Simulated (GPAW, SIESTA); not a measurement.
This is a calculation of CrSBr for GPAW 26.7.0 (ASE script). Atoms were shifted at random by some hundredths of an Å from the given cell, which wasn't relaxed again for these runs. The cell is a database's computed one, not the measured one.

Contents of run.py:

```python
from ase import Atoms
from ase.dft.bandgap import bandgap
from ase.io import write
from ase.units import GPa
from ase.parallel import parprint
from gpaw import GPAW, PW, setup_paths

setup_paths.insert(0, '.')

atoms = Atoms(['Br', 'Br', 'Cr', 'Cr', 'S', 'S'],
              cell=[[3.54045614, 0.0, 0.0],
                    [0.0, 4.75547185, 0.0],
                    [0.0, 0.0, 8.39404235]],
              scaled_positions=[[0.508199, 0.505903, 0.338668],
                                [0.003885, -0.007552, 0.662828],
                                [-0.0067, 0.492629, 0.129534],
                                [0.481282, -0.01331, 0.875594],
                                [-0.009943, -0.010531, 0.071444],
                                [0.50438, 0.499975, 0.931693]],
              pbc=True)
atoms.set_initial_magnetic_moments([0.0, 0.0, 3.0, 3.0, 0.0, 0.0])

calc = GPAW(mode=PW(600),
            xc='PBEsol',
            kpts={'size': (8, 6, 3), 'gamma': True},
            occupations={'name': 'fermi-dirac', 'width': 0.05},
            nbands=37,
            convergence={'density': 1e-05, 'energy': 1e-05},
            maxiter=150,
            txt='gpaw.txt')
atoms.calc = calc
energy = atoms.get_potential_energy()
forces = atoms.get_forces()
stress = atoms.get_stress()
calc.write('gs.gpw')
write('result.traj', atoms)
parprint(f'Energy: {energy:.6f} eV')
parprint('Forces (eV/A):')
parprint(forces.round(4))
parprint('Stress (GPa):', (stress / GPa).round(3))
parprint('Moments:', calc.get_magnetic_moments().round(3))
parprint('Fermi level:', round(calc.get_fermi_level(), 4), 'eV')
parprint(f'Gap: {bandgap(calc)[0]:.4f} eV, direct: {bandgap(calc, direct=True)[0]:.4f} eV')
```

Potentials or basis: PAW data sets generated in the run's folder for this functional, pw.

The run is started by

```sh
$ gpaw-setup -f PBEsol Br Cr S
$ OMP_NUM_THREADS=1 mpirun -n 4 gpaw python run.py
```

Problem. What does the same run look like in SIESTA 5.4.2? Potentials or basis there: files PseudoDojo sr-pbesol-0.4.1-standard, DZP (energy shift 0.003 Ry; two zetas on semicore shells).

Solution. As run (cutoffs and basis follow the program's own potentials, and thresholds, step limits or extra output files can differ):

The input CrSBr.fdf:

```
SystemName                      CrSBr
SystemLabel                     CrSBr
NumberOfSpecies                 3
NumberOfAtoms                   6
%block ChemicalSpeciesLabel
  1  35 Br
  2  24 Cr
  3  16 S
%endblock ChemicalSpeciesLabel

LatticeConstant                 1.0 Ang
%block LatticeVectors
     3.5404561400     0.0000000000     0.0000000000
     0.0000000000     4.7554718500     0.0000000000
     0.0000000000     0.0000000000     8.3940423500
%endblock LatticeVectors
AtomicCoordinatesFormat         Fractional
%block AtomicCoordinatesAndAtomicSpecies
     0.5081990000     0.5059030000     0.3386680000  1  Br
     0.0038850000    -0.0075520000     0.6628280000  1  Br
    -0.0067000000     0.4926290000     0.1295340000  2  Cr
     0.4812820000    -0.0133100000     0.8755940000  2  Cr
    -0.0099430000    -0.0105310000     0.0714440000  3  S
     0.5043800000     0.4999750000     0.9316930000  3  S
%endblock AtomicCoordinatesAndAtomicSpecies

%block kgrid.MonkhorstPack
    8   0   0  0.0
    0   6   0  0.0
    0   0   3  0.0
%endblock kgrid.MonkhorstPack
XC.Functional                   GGA
XC.Authors                      PBEsol
PAO.BasisSize                   DZP
PAO.EnergyShift                 0.003 Ry
Mesh.Cutoff                     800 Ry
Spin                            polarized
%block DM.InitSpin
    1   0.000
    2   0.000
    3   3.000
    4   3.000
    5   0.000
    6   0.000
%endblock DM.InitSpin
OccupationFunction              FD
ElectronicTemperature           0.05 eV
MaxSCFIterations                200
SCF.MustConverge                false
SCF.Mixer.Method                Pulay
SCF.Mixer.Weight                0.1
SCF.Mixer.History               10
SCF.DM.Tolerance                5.0e-05
SCF.H.Tolerance                 1.0e-03 eV
WriteForces                     true
Charge.Mulliken                 end
%block PAO.Basis
  Cr 5
  n=3 0 2
    2.890 0.000
  n=4 0 2
    8.651 0.000
  n=3 1 2
    3.273 0.000
  n=4 1 1
    8.651
  n=3 2 2
    6.355 0.000
%endblock PAO.Basis
```

Potentials or basis: PseudoDojo 0.4 standard (PBEsol files), converted to PSML, two zetas on semicore shells, DZP (energy shift 0.003 Ry; two zetas on semicore shells).

Command:

```bash
$ siesta < CrSBr.fdf > CrSBr.out 2>&1
```

Both were run:

|  | GPAW | SIESTA |
| --- | --- | --- |
| Pressure | -3.1 GPa | -3.2 GPa |
| Largest force | 0.799 eV/Å | 0.816 eV/Å |
| Net moment | 6.00 μB per cell | 6.00 μB per cell |

The potentials hold 38 and 54 valence electrons a cell.

The magnetic state is the one that the start led to; the real crystal's order can differ.

Pressure is positive in compression.

Wall times with 6 atoms in the input: PBEsol single point in GPAW, 3 min on 4 MPI ranks of Arm Neoverse V1. Each time covers all that its run computed. The hosts were shared with other jobs.
